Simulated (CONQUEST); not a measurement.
# BeSe under changes of volume

One of the cells (16.290 Å³/atom); the others are scaled copies at fixed shape and fractional positions:

```
Se Be
1.0
     3.58503    0.00000    0.00000
     0.00000    3.58503    0.00000
     0.00000    0.00000    5.07000
Se Be
2 2
Direct
  0.00000 0.50000 0.25000
  0.50000 0.00000 0.75000
  0.00000 0.00000 0.00000
  0.50000 0.50000 0.50000
```

```yaml
Program: CONQUEST 1.3
Functional: PBE
Potentials_or_basis: PseudoDojo NC PBE, DZP, grid of 36 × 36 × 48 points
k_mesh: 8 × 8 × 5
Occupations: fermi-dirac, width 0.05 eV
Spin: no spin polarisation
```

```tsv
volume (Å³/atom)	energy over the lowest point (meV/atom)	pressure (GPa)	gap on the mesh (eV)
15.313	85.77	13.8	2.47
15.639	?	?	?
15.965	39.90	8.6	2.58
16.290	24.53	6.6	2.63
16.616	12.84	4.8	2.68
16.942	4.83	3.1	2.72
17.268	0.00	1.6	2.77
```

**Question.** What does the run at 15.639 Å³/atom give?

**Answer.** Energy over the lowest point 60.23 meV/atom; pressure 11.3 GPa; gap on the mesh 2.53 eV.

Worked out: A Birch-Murnaghan fit of order 3 (a polynomial in V^(-2/3)) to the other rows has its minimum at 17.73 Å³/atom, just outside them, with B0 = V·E''(V) = 59 GPa and B' = 6.6. It gives 60.21 meV/atom at 15.639 Å³/atom, against the run's 60.23, and -dE/dV = 11.2 GPa, against 11.3. A straight line through the other rows of the gap, of slope 2.48 eV per unit of ln V, gives 2.53 eV, against the run's 2.53.

Energies are extrapolated to zero smearing.

Caveats: an odd mesh through Γ misses points on the zone boundary, where band edges often lie; the basis of atomic orbitals isn't converged, which shifts pressures, moduli and gaps; the run breaks the cell's symmetry a little. Spin-orbit coupling on Se is left out.

Run times: 7 timed runs behind this (PBE equation of state) needed 66 to 77 s of wall time each (median 71 s), on one thread of Intel Xeon Platinum 8259CL (Skylake/Cascade Lake). Launch command: `Conquest`. The hosts were shared with other jobs.
